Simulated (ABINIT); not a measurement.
Runs of ABINIT 10.8.3 (patched build) on LaSe. It takes space group Fm-3m (No. 225, cubic). The conventional cell has a = 6.060 Å, b = 6.060 Å, c = 6.060 Å, α = 90.00°, β = 90.00°, γ = 90.00°. La (site symmetry m-3m) has 6 Se at 3.03 Å as nearest neighbours. Se (site symmetry m-3m) has 6 La at 3.03 Å as nearest neighbours. 

```tsv
task	level	potentials or basis	k mesh	cutoff (eV)	fine-grid cutoff	gap on the mesh (eV)	pressure (GPa)
single point	PBE	JTH PAW PBE v2.0	10 × 10 × 10	680	1278.94 eV	none	(b)
single point	PBEsol	JTH PAW PBE v2.0	10 × 10 × 10	680	1278.94 eV	none	-1.3
band structure	AM05	JTH PAW PBE v2.0	8 × 8 × 8	680	1278.94 eV	none	(c)
band structure	SOGGA	JTH PAW PBE v2.0	8 × 8 × 8	680	1278.94 eV	none	-2.2
band structure	LDA	JTH PAW LDA v2.0	8 × 8 × 8	680	1278.94 eV	none	-2.9
band structure	rPW86PBE	JTH PAW PBE v2.0	8 × 8 × 8	680	1278.94 eV	none	5.9
single point	LDA	JTH PAW LDA v2.0	10 × 10 × 10	680	1278.94 eV	none	-3.0
single point	r2SCAN	JTH PAW PBE v2.0	5 × 5 × 5	816	1414.99 eV	none	(a)
```

Alike in all rows: no spin polarisation; cell as given; smearing fermi-dirac 0.05 eV.

Question: Estimate the missing entries.

Answer: (a) 2.0; (b) 1.8; (c) -1.0.

Caveats: the PAW data sets were made with another functional, which shifts forces and pressure a little (some runs); spin-orbit coupling is left out, which moves the levels of the heavy elements (some runs).

A k mesh can miss the band edges, and the runs leave out spin-orbit coupling on La, Se.

A gap of «none» marks a metal or a gap under the smearing width.

Timing: 8 timed runs behind this (inputs of 2 atoms) needed 56 s to 3.1 min of wall time each (median 98 s), on one thread of Arm Neoverse V1. For example: LDA single point, 56 s; PBE single point, 58 s; PBEsol single point, 61 s; SOGGA band structure, 2.2 min; AM05 band structure, 2.4 min; rPW86PBE band structure, 3.1 min. Launch command: `abinit run.abi > log 2>&1`. The times give a sense of scale, and aren't a controlled comparison. The hosts were shared, so the times are rough.
